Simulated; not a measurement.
**CdTe: response to strain**

Aim: deform CdTe (equal xy, yz and zx engineering shear strains of +3 %) and compute stress, forces and field gradients with LAPW, PAW and all-electron datasets made for the crystal.

Computed with an electronic-structure code (DFT PBEsol, scalar-relativistic, unless a step's input says otherwise).

## (1) Starting point

The structure is orthorhombic, space group Cmcm (No. 63). Conventional cell: a = 6.131 Å, b = 6.189 Å, c = 6.091 Å, α = 90.00°, β = 90.00°, γ = 90.00°. Cd (site symmetry m2m) is surrounded by 6 Te at 3.03 to 3.16 Å. Te (site symmetry m2m) is surrounded by 6 Cd at 3.03 to 3.16 Å.

As a file:

```xyz
4
Lattice="3.0653 -3.0946 0.0000 3.0653 3.0946 0.0000 0.0000 0.0000 6.0907" Properties=species:S:1:pos:R:3 pbc="T T T"
Cd    3.0653    1.3800    4.5680
Cd    3.0653   -1.3800    1.5227
Te    3.0653   -1.6472    4.5680
Te    3.0653    1.6472    1.5227
```

Atoms are numbered in the order of the input: Cd1, Cd2, Te3, Te4.

## (2) After the deformation

Space group Cmcm before, P-1 after.

## (3) LAPW, all electrons

input.yaml

```yaml
crystal:
  lattice:
    - [3.018871865, -3.048629635, -0.00043977]
    - [3.111710135, 3.140588365, 0.0923985]
    - [0.09135978, 0.09135978, 6.090652]
  atoms:
    - { symbol: Cd, position: [0.27703, 0.72297, 0.75] }
    - { symbol: Cd, position: [0.72297, 0.27703, 0.25] }
    - { symbol: Te, position: [0.766137, 0.233863, 0.75] }
    - { symbol: Te, position: [0.233863, 0.766137, 0.25] }
kpoints:
  mp_grid: { grid: [9, 9, 6] }
  band_path:
    path:
      - [0.0, 0.0, 0.0]
      - [0.5, 0.0, 0.0]
      - [0.0, 0.0, -0.5]
      - [0.0, 0.0, 0.0]
      - [0.0, 0.5, 0.0]
      - [-0.5, 0.5, 0.5]
      - [0.0, 0.0, 0.0]
      - [0.0, 0.5, 0.5]
      - [-0.5, 0.5, 0.0]
    npoints: 5
scf:
  occupations: { method: fermi_dirac, width: 0.05 }
hamiltonian:
  xc: pbesol
  pseudopotentials: { kind: all_electron, lapw: { basis_error: 0.001 } }
output:
  forces: true
  stress: true
  eigenvalues: true
```

Launch:

```bash
> dft run input.yaml --threads 1 --pin off --max-ram 6144MiB --backend cpu --events-out ev --progress --plain --runs-dir out
```

Output, cut to the lines that bear on the results:

```text
LAPW: plane waves up to 7.401 Å⁻¹, error target 1.0e-3 eV per atom; small_component_spin mean_spin; Cd in spheres of 1.533 Å, 20 of its electrons in bands, Dirac shells []; Te in spheres of 1.494 Å, 24 of its electrons in bands, Dirac shells []
[...]
Pseudopotentials: kind: all_electron
Pseudopotential: Cd, LAPW, valence charge 20, Koelling and Harmon's equation, gaussian nucleus
Pseudopotential: Te, LAPW, valence charge 24, Koelling and Harmon's equation, gaussian nucleus
Functional definition: PBEsol
[...]
Crystal: 4 atoms, lattice volume = 115.473 Å³
Basis set: ecut = 208.66564476628204 eV, 791 PW (Γ), exchange–correlation at level 2
Bands: 53, of which v1, the nominal top of the filled ones, is band 44 counted from 1 (43 counted from 0)
Symmetry: 2 space group operations
Space group: P-1 (ITA 2), of the structure as read, at distance tolerance 4.9e-5 Å
k-points: 244 of 486
[...]
SCF iter   1: F=—  HF=-673943.492949 eV  |F-HF|=—  |Δ(HF+E_count)|=         —  Δρ=2.01e-2  dr2=1.09e0  ethr=1.24e-3  ⟨swp⟩=2.1  Hψ=81758  notcnv=0
[...]
SCF iter   8: F=-673942.975838 eV  HF=-673942.975838 eV  |F-HF|=4.77e-9  |Δ(HF+E_count)|=   1.58e-8  Δρ=3.14e-6  dr2=1.44e-8  ethr=2.37e-10  ⟨swp⟩=2.1  Hψ=37648  notcnv=0
[...]
NSCF: frozen V_eff on 41 k-points
SCF converged after 8 iterations
Free energy (F): -673942.975838 eV
[...]
E sigma→0 (E₀):  -673942.967893 eV
Entropy (-TS):   -0.015890 eV (-3.973 meV/atom)
Fermi energy:    11.276520 eV
[...]
--- Forces (eV/Å), atoms counted from 1 ---
  atom   1  Cd     0.00368436     0.03409457    -0.00405843
  atom   2  Cd    -0.00368436    -0.03409457     0.00405843
  atom   3  Te    -0.00508078     0.05787654     0.00810224
  atom   4  Te     0.00508078    -0.05787654    -0.00810224
[...]
--- Stress (GPa, compression-positive) ---
       -3.286108      -0.461761      -0.482406
       -0.461761      -3.321433      -0.492127
       -0.482406      -0.492127      -2.964604
  P = ⅓ Tr σ = -3.1907 GPa (-31.907 kbar)
--- Band table (eV; the first three rows and the last of 244) ---
[...]
```

Run time: 2.5 min. Hardware: 1 thread of Intel Xeon Platinum 8488C (Sapphire Rapids), shared host; peak memory 1.8 GiB.

Read from it: pressure -3.19 GPa; no gap; largest force 0.059 eV/Å.

## (4) PAW with frozen cores

input.yaml

```yaml
crystal:
  lattice:
    - [3.018871865, -3.048629635, -0.00043977]
    - [3.111710135, 3.140588365, 0.0923985]
    - [0.09135978, 0.09135978, 6.090652]
  atoms:
    - { symbol: Cd, position: [0.27703, 0.72297, 0.75] }
    - { symbol: Cd, position: [0.72297, 0.27703, 0.25] }
    - { symbol: Te, position: [0.766137, 0.233863, 0.75] }
    - { symbol: Te, position: [0.233863, 0.766137, 0.25] }
kpoints:
  mp_grid: { grid: [9, 9, 6] }
scf:
  occupations: { method: fermi_dirac, width: 0.05 }
hamiltonian:
  xc: pbesol
  pseudopotentials: { kind: paw }
output:
  forces: true
  stress: true
  eigenvalues: true
  efg: { contact_densities: true }
```

Launch:

```bash
> dft run input.yaml --threads 1 --pin off --max-ram 6144MiB --backend cpu --events-out ev --progress --plain --runs-dir out
```

Output, cut to the lines that bear on the results:

```text
Cd, Te: output.efg is read without spin–orbit coupling, which moves field gradients at and beside such atoms by some per cent and up to a factor of two; PAW files take it under magnetization.noncollinear and magnetization.spin_orbit
[...]
Pseudopotentials: kind: paw
Pseudopotential: Cd, paw, valence charge 20, recommended cutoff 420 eV (normal)
Pseudopotential: Te, paw, valence charge 16, recommended cutoff 420 eV (normal)
[... 1 set-up line as earlier in the session ...]
[...]
Crystal: 4 atoms, lattice volume = 115.473 Å³
Basis set: ecut = 420 eV, 2275 PW (Γ), exchange–correlation on 60×60×90 points (8 copies of the dense FFT grid, shifted against one another)
Bands: 44, of which v1, the nominal top of the filled ones, is band 36 counted from 1 (35 counted from 0)
[... 2 set-up lines as earlier in the session ...]
k-points: 244 of 486
[...]
--- Stress (GPa, compression-positive) ---
       -3.297006      -0.461892      -0.482616
       -0.461892      -3.332109      -0.492178
       -0.482616      -0.492178      -2.975759
  P = ⅓ Tr σ = -3.2016 GPa (-32.016 kbar)
--- PAW observables at the nuclei: V_zz in 10²¹ V/m², potentials from the cell's mean, atoms counted from 1 ---
  atom   1  Cd V_zz =    -0.880241   η = 0.6095   by run symmetry: allowed
            electrostatic potential = -7706.524393 V   contact ρ = 1034390.038240 e/Å³
  atom   2  Cd V_zz =    -0.880241   η = 0.6095   by run symmetry: allowed
            electrostatic potential = -7706.524393 V   contact ρ = 1034390.038240 e/Å³
  atom   3  Te V_zz =    -1.305415   η = 0.6770   by run symmetry: allowed
            electrostatic potential = -8648.632734 V   contact ρ = 1466660.321211 e/Å³
  atom   4  Te V_zz =    -1.305415   η = 0.6770   by run symmetry: allowed
            electrostatic potential = -8648.632734 V   contact ρ = 1466660.321211 e/Å³
--- Band table (eV; the first three rows and the last of 244) ---
[...]
```

It took 36 s on 1 thread of Intel Xeon Platinum 8488C (Sapphire Rapids), shared host; peak memory 1 GiB.

Read from it: pressure -3.20 GPa; no gap; largest force 0.059 eV/Å; Vzz Cd1 -0.88 (η = 0.61), Te3 -1.31 (η = 0.68) (10²¹ V/m²).

## (5) All-electron PAW on datasets made for the crystal

input.yaml, as its differences from that of step 4:

```diff
@@ -16,3 +16,3 @@
   xc: pbesol
-  pseudopotentials: { kind: paw }
+  pseudopotentials: { kind: all_electron, datasets: crystal }
 output:
```

Launch:

```bash
> dft run input.yaml --threads 1 --pin off --max-ram 6144MiB --backend cpu --events-out ev --progress --plain --runs-dir out
```

Output:

```text
hamiltonian.pseudopotentials.datasets: crystal makes datasets for this crystal and solves the spheres of its atoms anew in each pass: cutoff 240.0 eV, the density's 960.0 eV; for an error of 0.50 meV an atom under PBE, 2.0 meV for the cell; an energy difference from a run of another recipe may be off by several times the error for the cell, under r2SCAN by more, where some 0.1 meV an atom stays at smaller errors; Cd in spheres of 1.376 Å, 12 of its electrons in bands; Te in spheres of 1.376 Å, 6 of its electrons in bands, 10 on its site; only band paths and densities of states list, in semicore columns, the levels of the semicore shells that are solved separately: 4d of Te
Cd, Te: output.efg is read without spin–orbit coupling, which moves field gradients at and beside such atoms by some per cent and up to a factor of two; PAW files take it under magnetization.noncollinear and magnetization.spin_orbit
Engine: dft
[... 1 set-up line as earlier in the session ...]
Pseudopotential: Cd, paw, valence charge 12, recommended cutoff 240 eV (normal), Koelling and Harmon's equation, gaussian nucleus
Pseudopotential: Te, paw, valence charge 16, recommended cutoff 240 eV (normal), Koelling and Harmon's equation, gaussian nucleus
[... 1 set-up line as earlier in the session ...]
  exchange = pbesol_x
  correlation = pbesol_c
Crystal: 4 atoms, lattice volume = 115.473 Å³
Basis set: ecut = 240 eV, 987 PW (Γ), exchange–correlation on 48×48×64 points (8 copies of the dense FFT grid, shifted against one another)
Bands: 22, of which v1, the nominal top of the filled ones, is band 18 counted from 1 (17 counted from 0)
[... 2 set-up lines as earlier in the session ...]
k-points: 244 of 486
Non-local potential: Cd, projectors of the file, l = 0: 1, l = 1: 1, l = 2: 2
Non-local potential: Te, projectors of the file, l = 0: 1, l = 1: 1
PAW form: soft (Blöchl's): semilocal exchange-correlation on the pseudo side does not see the compensation charge
PAW one-centre angular grid: Cd, 590 points (default); XC on its mesh's 1869 points in the sphere
PAW one-centre angular grid: Te, 110 points (default); XC on its mesh's 1857 points in the sphere
Initial density: superposition of atomic densities (neutral atoms: chi_scale 0, normalization atom)
Initial wavefunctions: pseudopotential atomic-orbital guess
Functional: x = pbesol(κ = 0.804, μ = 0.12345679012345678), c = pbesol(β = 0.046)
iter 1 solved again at ethr=4.72e-3 eV; its pass at ethr=1.00e-1 eV (dr2=1.70e0 eV) is discarded
SCF iter   1: F=—  HF=-673943.539663 eV  |F-HF|=—  |Δ(HF+E_count)|=         —  Δρ=2.44e-2  dr2=1.64e0  ethr=4.72e-3  ⟨swp⟩=4.4  Hψ=28720  notcnv=0
preconditioner: auto → Kerker (q_TF=auto, 2.247 Å⁻¹)  [metal: Δε(μ)=0.003 eV  Ē_g=9.145 eV  σ=0.050 eV  W_gap=0.02  n_scr=20 (ndim 8)  ℏωp=20.7 eV  f_vac=0.000  D(μ)=1.23/eV (n_scr^D=2)]
SCF iter   2: F=—  HF=-673943.139279 eV  |F-HF|=—  |Δ(HF+E_count)|=   4.00e-1  Δρ=1.39e-2  dr2=5.00e-1  ethr=4.56e-3  ⟨swp⟩=2.1  Hψ=10763  notcnv=0  defer=4
iter 3 solved again at ethr=9.40e-5 eV; its pass at ethr=1.39e-3 eV (dr2=3.38e-2 eV) is discarded
SCF iter   3: F=—  HF=-673942.980699 eV  |F-HF|=—  |Δ(HF+E_count)|=   1.59e-1  Δρ=4.19e-3  dr2=3.49e-2  ethr=9.40e-5  ⟨swp⟩=2.1  Hψ=24435  notcnv=0  defer=6
SCF iter   4: F=—  HF=-673942.972770 eV  |F-HF|=—  |Δ(HF+E_count)|=   7.93e-3  Δρ=1.93e-3  dr2=2.70e-3  ethr=9.40e-5  ⟨swp⟩=3.1  Hψ=13292  notcnv=0  defer=12
SCF iter   5: F=—  HF=-673942.976745 eV  |F-HF|=—  |Δ(HF+E_count)|=   3.97e-3  Δρ=8.38e-4  dr2=5.80e-4  ethr=7.50e-6  ⟨swp⟩=3.0  Hψ=11010  notcnv=0  defer=2
SCF iter   6: F=—  HF=-673942.976750 eV  |F-HF|=—  |Δ(HF+E_count)|=   5.61e-6  Δρ=3.91e-4  dr2=1.37e-4  ethr=1.61e-6  ⟨swp⟩=2.0  Hψ=11434  notcnv=0  defer=3
SCF iter   7: F=—  HF=-673942.976729 eV  |F-HF|=—  |Δ(HF+E_count)|=   2.15e-5  Δρ=6.92e-5  dr2=6.05e-6  ethr=3.82e-7  ⟨swp⟩=2.0  Hψ=9830  notcnv=0  defer=1
SCF iter   8: F=—  HF=-673942.976726 eV  |F-HF|=—  |Δ(HF+E_count)|=   2.63e-6  Δρ=2.27e-5  dr2=1.07e-6  ethr=1.68e-8  ⟨swp⟩=3.2  Hψ=11246  notcnv=0  defer=1
SCF iter   9: F=-673942.976726 eV  HF=-673942.976726 eV  |F-HF|=1.46e-8  |Δ(HF+E_count)|=   5.94e-9  Δρ=6.78e-6  dr2=8.12e-8  ethr=2.98e-9  ⟨swp⟩=2.5  Hψ=10012  notcnv=0  defer=1
SCF 1 converged in 9 iterations: F = -673942.976727 eV  dr2 = 8.12e-8
  Residual-converged pass: ⟨swp⟩=4.0  Hψ=15503  notcnv=0  max |occ|·‖R‖ = 6.6e-6 eV (tolerance 6.7e-6 eV)  dr2=7.33e-8  dr2_onsite=2.17e-8  max |Δocc| = 1.0e-8
SCF converged after 9 iterations
Free energy (F): -673942.976727 eV
Harris-Foulkes:  -673942.976727 eV  (|F-HF|=1.46e-8)
Internal energy: -673942.960836 eV  (E = F + TS)
E sigma→0 (E₀):  -673942.968782 eV
Entropy (-TS):   -0.015891 eV (-3.973 meV/atom)
Past the cutoff: the bands carry plane waves up to 1.75 times it, of which those up to 1.5 times it add -0.000309 eV an atom, each by itself; the spheres take 0.000457 eV an atom off the energy for waves past 1.75 times it
By the cutoff:   a pressure is off by up to 0.007 GPa (1.2 times the spheres' own share and the shells' term, over an atom's volume, and 0.004 GPa: a bound that held against runs at twice the plane waves)
Past the cutoffs: a stress includes 0.0012 GPa for waves and charges beyond them, in addition to the slope of what the spheres take
In the spheres:  the bands' charges fall short by 6.9e-8 e at most (sound up to 1e-3), those of shells solved beside the bands by 3.6e-7 e (sound up to 5e-4)
Fermi energy:    11.276558 eV
--- Per-component energies (eV) ---
  The terms above E_closure are by the made datasets' own strengths, without shells solved beside the bands.
--- Forces (eV/Å), atoms counted from 1 ---
  atom   1  Cd     0.00368689     0.03406957    -0.00410142
  atom   2  Cd    -0.00368689    -0.03406957     0.00410142
  atom   3  Te    -0.00509223     0.05779405     0.00805347
  atom   4  Te     0.00509223    -0.05779405    -0.00805347
  max |Σ_I F_I| component: 0.00e0 eV/Å
--- Stress (GPa, compression-positive) ---
       -3.287921      -0.461701      -0.482353
       -0.461701      -3.323363      -0.492025
       -0.482353      -0.492025      -2.966310
  P = ⅓ Tr σ = -3.1925 GPa (-31.925 kbar)
  It holds what live shells' own plane waves past their cutoff add
--- PAW observables at the nuclei: V_zz in 10²¹ V/m², potentials from the cell's mean, atoms counted from 1 ---
  atom   1  Cd V_zz =    -0.890210   η = 0.6166   by run symmetry: allowed
            electrostatic potential = -7704.561483 V   contact ρ = 1034360.343119 e/Å³
  atom   2  Cd V_zz =    -0.890210   η = 0.6166   by run symmetry: allowed
            electrostatic potential = -7704.561483 V   contact ρ = 1034360.343119 e/Å³
  atom   3  Te V_zz =    -1.276089   η = 0.6288   by run symmetry: allowed
            electrostatic potential = -8646.668877 V   contact ρ = 1466486.213514 e/Å³
  atom   4  Te V_zz =    -1.276089   η = 0.6288   by run symmetry: allowed
            electrostatic potential = -8646.668877 V   contact ρ = 1466486.213514 e/Å³
--- Band table (eV; the first three rows and the last of 244) ---
  k-point 0: bands = ["-0.2468", "0.5931", "3.0583", "3.0727", "3.0878", "3.1078", "3.1203", "3.1248", "3.1273", "3.2334", "3.2363", "3.8505", "7.2703", "9.0919", "9.3966", "9.9444", "10.5971", "10.9543", "11.0172", "11.4402", "15.4911"]
  k-point 1: bands = ["-0.1740", "0.5690", "3.0532", "3.0608", "3.0858", "3.1084", "3.1166", "3.1268", "3.1330", "3.2244", "3.2283", "3.6452", "7.4763", "9.1854", "9.4904", "9.9075", "10.2957", "10.6349", "10.8772", "12.5799", "15.5802"]
  k-point 2: bands = ["0.0221", "0.4710", "3.0161", "3.0689", "3.0915", "3.1013", "3.1070", "3.1435", "3.1490", "3.2004", "3.2050", "3.2830", "7.8919", "9.0366", "9.4552", "9.7593", "10.2706", "10.5406", "11.3831", "13.7318", "15.8491"]
  k-point 243: bands = ["0.5685", "0.7444", "2.9736", "2.9877", "3.0674", "3.0824", "3.0971", "3.1277", "3.1708", "3.2053", "3.2261", "3.3191", "6.8175", "7.1416", "9.2539", "9.8439", "10.3052", "10.6558", "13.4188", "13.5690", "14.7918"]
```

Wall time 42 s (1 thread of Intel Xeon Platinum 8488C (Sapphire Rapids), shared host); peak memory 1.4 GiB.

In short: pressure -3.19 GPa; no gap; largest force 0.059 eV/Å; Vzz Cd1 -0.89 (η = 0.62), Te3 -1.28 (η = 0.63) (10²¹ V/m²).

## (6) Stress and forces compared

Stress (GPa, compression positive):

```csv
method,xx,yy,zz,yz,xz,xy
LAPW,-3.29,-3.32,-2.96,-0.49,-0.48,-0.46
PAW,-3.30,-3.33,-2.98,-0.49,-0.48,-0.46
crystal datasets,-3.29,-3.32,-2.97,-0.49,-0.48,-0.46
```

Forces (eV/Å):

```csv
atom,LAPW x,LAPW y,LAPW z,PAW x,PAW y,PAW z,crystal datasets x,crystal datasets y,crystal datasets z
Cd1,0.004,0.034,-0.004,0.004,0.034,-0.004,0.004,0.034,-0.004
Cd2,-0.004,-0.034,0.004,-0.004,-0.034,0.004,-0.004,-0.034,0.004
Te3,-0.005,0.058,0.008,-0.005,0.058,0.008,-0.005,0.058,0.008
Te4,0.005,-0.058,-0.008,0.005,-0.058,-0.008,0.005,-0.058,-0.008
```

| method | pressure (GPa) | largest force (eV/Å) | Vzz Cd1 (10²¹ V/m²) | Vzz Te3 (10²¹ V/m²) | SCF cycles, all passes |
| --- | --- | --- | --- | --- | --- |
| LAPW | -3.19 | 0.059 | – | – | 8 |
| PAW | -3.20 | 0.059 | -0.88 | -1.31 | 6 |
| crystal datasets | -3.19 | 0.059 | -0.89 | -1.28 | 9 |

## (7) What came out

| quantity | value |
| --- | --- |
| pressure | LAPW -3.19, PAW -3.20, crystal datasets -3.19 GPa |
| largest shear or deviatoric stress (LAPW) | 0.49 GPa |

**Reading.** The largest part of the stress beyond the pressure is 0.49 GPa in size; the atoms are carried along and not relaxed. No run of the undeformed cell stands beside it, so the pressure holds what the given cell had before the change. PAW: stress within 0.01 GPa of LAPW, forces within 1 meV/Å. Crystal datasets: stress within 0.01 GPa of LAPW, forces within 1 meV/Å. Spin-orbit coupling is left out, though the cell holds Te; in elements this heavy it can shift bands and gaps by tenths of an eV.
